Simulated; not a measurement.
CuCl2:

```
CELL_PARAMETERS angstrom
-2.25486 2.25486 6.85990
2.25486 -2.25486 6.85990
2.25486 2.25486 -6.85990
ATOMIC_POSITIONS crystal
Cu 0.00000 0.00000 0.00000
Cl 0.00000 0.50000 0.50000
Cl 0.50000 0.00000 0.50000
```

Measurements of this composition are mostly on another form, of space group No. 12.

A run of the program on this cell left the log below. Logs are shortened: lines on timing, memory, paths and dates and some standing lists are left out, and cuts for length are marked.

```text
Warning: RAYON_NUM_THREADS=2 ignored (pool sized by the plan → 2); use --threads N
LAPW: plane waves up to 8.660 Å⁻¹, error target 2.0e-3 eV per atom; small_component_spin mean_spin; Cl in spheres of 1.002 Å, 15 of its electrons in bands, Dirac shells []; Cu in spheres of 1.253 Å, 19 of its electrons in bands, Dirac shells [] (how accurate: hamiltonian.pseudopotentials.lapw.basis_error, Limitations)
Engine: dft, x86_64-unknown-linux-gnu
Pseudopotentials: kind: all_electron
Pseudopotential: Cu, LAPW, valence charge 19, lapw/all_electron/scalar/gaussian/Cu, Koelling and Harmon's equation, gaussian nucleus
Pseudopotential: Cl, LAPW, valence charge 15, lapw/all_electron/scalar/gaussian/Cl, Koelling and Harmon's equation, gaussian nucleus
Functional definition: PBEsol
  exchange = pbesol_x
  correlation = pbesol_c
Crystal: 3 atoms, lattice volume = 139.514 Å³
Basis set: ecut = 285.75531050383506 eV, 1551 PW (Γ), FFT grids on a1+a3, a2+a3, a3, exchange–correlation at level 2
Bands: 30, of which v1, the nominal top of the filled ones, is band 25 counted from 1 (24 counted from 0)
Symmetry: 16 space group operations
Space group: I4/mmm (ITA 139), of the structure as read, at distance tolerance 5.2e-5 Å
k-points: 59 of 512
Non-local potential: Cu, projectors of the file, none
Non-local potential: Cl, projectors of the file, none
Initial density: superposition of atomic densities (chi_scale 0.1, normalization cell, long waves kept (reshape's long-wave potential 0.02 eV rms))
Initial wavefunctions: plane waves of lowest kinetic energy (no species holds an atomic orbital)
Functional: x = pbesol(κ = 0.804, μ = 0.12345679012345678), c = pbesol(β = 0.046)
iter 1 solved again at ethr=7.54e-3 eV; its pass at ethr=1.00e-1 eV (dr2=3.69e0 eV) is discarded
SCF iter   1: F=—  HF=-70079.722144 eV  |F-HF|=—  |Δ(HF+E_count)|=         —  Δρ=3.61e-2  dr2=3.69e0  ethr=7.54e-3  ⟨swp⟩=2.1  Hψ=11786  notcnv=0
preconditioner: auto → LDOS  [metal: Δε(μ)=0.036 eV  Ē_g=10.419 eV  σ=0.050 eV  W_gap=0.18  n_scr=32 (ndim 8)  ℏωp=15.7 eV  f_vac=0.557  D(μ)=2.12/eV (n_scr^D=10)  β→1.0]
iter 2 solved again at ethr=6.46e-4 eV; its pass at ethr=7.54e-3 eV (dr2=3.17e-1 eV) is discarded
SCF iter   2: F=—  HF=-70077.669095 eV  |F-HF|=—  |Δ(HF+E_count)|=    2.05e0  Δρ=1.20e-2  dr2=3.15e-1  ethr=6.46e-4  ⟨swp⟩=2.7  Hψ=9044  notcnv=0
SCF iter   3: F=—  HF=-70077.593939 eV  |F-HF|=—  |Δ(HF+E_count)|=         —  Δρ=7.20e-3  dr2=1.15e-1  ethr=6.44e-4  ⟨swp⟩=3.0  Hψ=5431  notcnv=0  defer=1
the basis was enlarged: its passes take 259.4 KiB over the memory plan, 2 of 2 planned eigensolver slots
SCF iter   4: F=—  HF=-70077.433248 eV  |F-HF|=—  |Δ(HF+E_count)|=   1.61e-1  Δρ=4.71e-3  dr2=5.50e-2  ethr=2.35e-4  ⟨swp⟩=3.0  Hψ=5356  notcnv=0
SCF iter   5: F=—  HF=-70077.410406 eV  |F-HF|=—  |Δ(HF+E_count)|=   2.28e-2  Δρ=1.31e-3  dr2=4.01e-3  ethr=1.12e-4  ⟨swp⟩=3.0  Hψ=5096  notcnv=0
SCF iter   6: F=—  HF=-70077.407686 eV  |F-HF|=—  |Δ(HF+E_count)|=   2.72e-3  Δρ=2.83e-4  dr2=1.75e-4  ethr=8.19e-6  ⟨swp⟩=2.8  Hψ=4980  notcnv=0
SCF iter   7: F=—  HF=-70077.407654 eV  |F-HF|=—  |Δ(HF+E_count)|=   3.14e-5  Δρ=1.67e-4  dr2=7.31e-5  ethr=3.57e-7  ⟨swp⟩=3.0  Hψ=5158  notcnv=0
SCF iter   8: F=—  HF=-70077.407637 eV  |F-HF|=—  |Δ(HF+E_count)|=   1.76e-5  Δρ=8.41e-5  dr2=1.89e-5  ethr=1.49e-7  ⟨swp⟩=2.0  Hψ=4703  notcnv=0
SCF iter   9: F=—  HF=-70077.407631 eV  |F-HF|=—  |Δ(HF+E_count)|=   5.58e-6  Δρ=2.36e-5  dr2=1.46e-6  ethr=3.86e-8  ⟨swp⟩=2.0  Hψ=4703  notcnv=0
SCF iter  10: F=-70077.407631 eV  HF=-70077.407631 eV  |F-HF|=1.93e-8  |Δ(HF+E_count)|=   4.45e-7  Δρ=1.80e-6  dr2=8.35e-9  ethr=2.98e-9  ⟨swp⟩=2.2  Hψ=4713  notcnv=0
SCF 1 converged in 10 iterations: F = -70077.407631 eV  dr2 = 8.35e-9
NSCF: frozen V_eff on 71 k-points
SCF converged after 10 iterations
Free energy (F): -70077.407631 eV
Harris-Foulkes:  -70077.407631 eV  (|F-HF|=1.93e-8)
Internal energy: -70077.391336 eV  (E = F + TS)
E sigma→0 (E₀):  -70077.399483 eV
Entropy (-TS):   -0.016295 eV (-5.432 meV/atom)
Fermi energy:    -1.712721 eV
--- Per-component energies (eV) ---
  E_band       = -4001.789919
  E_kinetic    = 70968.418122
  E_xc         = -3297.436294
  E_electrostatic = -137748.373164  (all electrons and nuclei)
  E_smearing   = -0.016295  (= −TS)
  E_closure    = 0.000000  (closes the sum)
  E_atoms      = -70068.325748  (free atoms, spherical and without spin; not in F)
  Σ components = -70077.407631   (vs F -70077.407631, Δ=0.00e0)
  Basis errors (estimates in eV, not in F): energy 1.0e-3 per atom: plane waves 9.6e-4 (6.1e-4 summed), levels above the bands 2.5e-83, relativity 5.0e-8, radial functions 6.1e-5, core shells 3.8e-10; eigenvalues (radial functions only) 5.7e-6; not estimated: angular momenta, meshes, grids; target (lapw.basis_error) 2.0e-3; muffin-tin radii Cl 1.002 Å, Cu 1.253 Å
--- Forces (eV/Å), atoms counted from 1 ---
  atom   1  Cu     0.00000000     0.00000000     0.00000000
  atom   2  Cl    -0.00000000     0.00000000    -0.00000000
  atom   3  Cl     0.00000000     0.00000000     0.00000000
  max |Σ_I F_I| component: 1.58e-30 eV/Å
--- Stress (GPa, compression-positive) ---
       -1.355142      -0.000000       0.000000
       -0.000000      -1.355142       0.000000
        0.000000       0.000000      -0.009954
  P = ⅓ Tr σ = -0.9067 GPa (-9.067 kbar)
--- Band table (eV; the first three rows and the last of 59) ---
  k-point 0: bands = ["-246.3626", "-246.3626", "-185.7075", "-185.7075", "-185.5238", "-185.5238", "-185.4986", "-185.4986", "-112.9360", "-70.6474", "-70.6474", "-70.1419", "-16.3206", "-15.1673", "-5.5530", "-5.5530", "-4.0509", "-3.6618", "-3.3523", "-3.2505", "-3.2505", "-3.0410", "-2.6840", "-2.3826", "-2.3826", "1.3905", "4.1743", "6.2578", "7.1736", "8.4449"]
  k-point 1: bands = ["-246.3626", "-246.3626", "-185.7075", "-185.7075", "-185.5238", "-185.5238", "-185.4986", "-185.4986", "-112.9360", "-70.6474", "-70.6474", "-70.1419", "-16.2257", "-15.2319", "-5.8993", "-5.6103", "-4.0947", "-3.9572", "-3.4899", "-3.1541", "-3.0771", "-3.0045", "-2.5517", "-2.4893", "-2.0586", "2.0621", "4.4401", "5.8132", "7.5972", "7.8701"]
  k-point 2: bands = ["-246.3626", "-246.3626", "-185.7075", "-185.7075", "-185.5238", "-185.5238", "-185.4986", "-185.4986", "-112.9360", "-70.6474", "-70.6474", "-70.1419", "-15.9794", "-15.3810", "-6.6698", "-5.7713", "-4.7428", "-4.1581", "-3.8487", "-2.8981", "-2.6685", "-2.6020", "-2.5195", "-2.2356", "-1.2849", "3.4804", "4.8223", "5.2444", "7.4199", "8.2417"]
  k-point 58: bands = ["-246.3626", "-246.3626", "-185.7075", "-185.7075", "-185.5238", "-185.5238", "-185.4986", "-185.4986", "-112.9360", "-70.6474", "-70.6474", "-70.1419", "-16.3205", "-15.1673", "-5.5532", "-5.5532", "-4.0684", "-3.6618", "-3.3523", "-3.2503", "-3.2503", "-3.0384", "-2.6814", "-2.3826", "-2.3826", "1.4515", "4.5251", "5.6238", "7.9199", "8.2064"]
```

Problem. What input gives this log?

Solution. Band structure with PBEsol, no spin polarisation. The files as run (others can give the same):

input.yaml
```yaml
crystal:
  lattice:
    - [-2.254859, 2.254859, 6.859903]
    - [2.254859, -2.254859, 6.859903]
    - [2.254859, 2.254859, -6.859903]
  atoms:
    - { symbol: Cu, position: [0.0, 0.0, 0.0] }
    - { symbol: Cl, position: [0.0, 0.5, 0.5] }
    - { symbol: Cl, position: [0.5, 0.0, 0.5] }
kpoints:
  mp_grid: { grid: [8, 8, 8] }
  band_path:
    path:
      - [0.0, 0.0, 0.0]
      - [-0.5, 0.5, 0.0]
      - [-0.5, 0.5, -0.0540222707]
      - [-0.2770111353, 0.2770111353, -0.2770111353]
      - [0.0, 0.0, 0.0]
      - [0.5, 0.5, -0.5]
      - [0.2770111353, 0.7229888647, -0.7229888647]
      - [0.0, 0.5, -0.5]
    npoints: 10
scf:
  occupations: { method: fermi_dirac, width: 0.05 }
hamiltonian:
  xc: pbesol
  pseudopotentials: { kind: all_electron, lapw: { basis_error: 0.002 } }
output:
  forces: true
  stress: true
  eigenvalues: true
```

Potentials or basis: all-electron LAPW, scalar-relativistic.
Run with:
```bash
$ dft run input.yaml --threads 2 --pin off --max-ram 8192MiB --backend cpu --events-out ev --progress --plain --runs-dir out
```

Caveat: an odd number of electrons without spin polarisation forces a metal; a magnetic or distorted state may lie lower; the run has no spin polarisation; semilocal functionals often make such compounds metallic where correlation or magnetic order opens a gap, which also shifts bond lengths.

The PBEsol band structure behind this (3 atoms in its input) took 11 s (wall time) on 2 threads of AMD EPYC 9R45 (Zen 5), with a peak memory of 0.7 GiB. The host was shared with other jobs. The program was a development build.
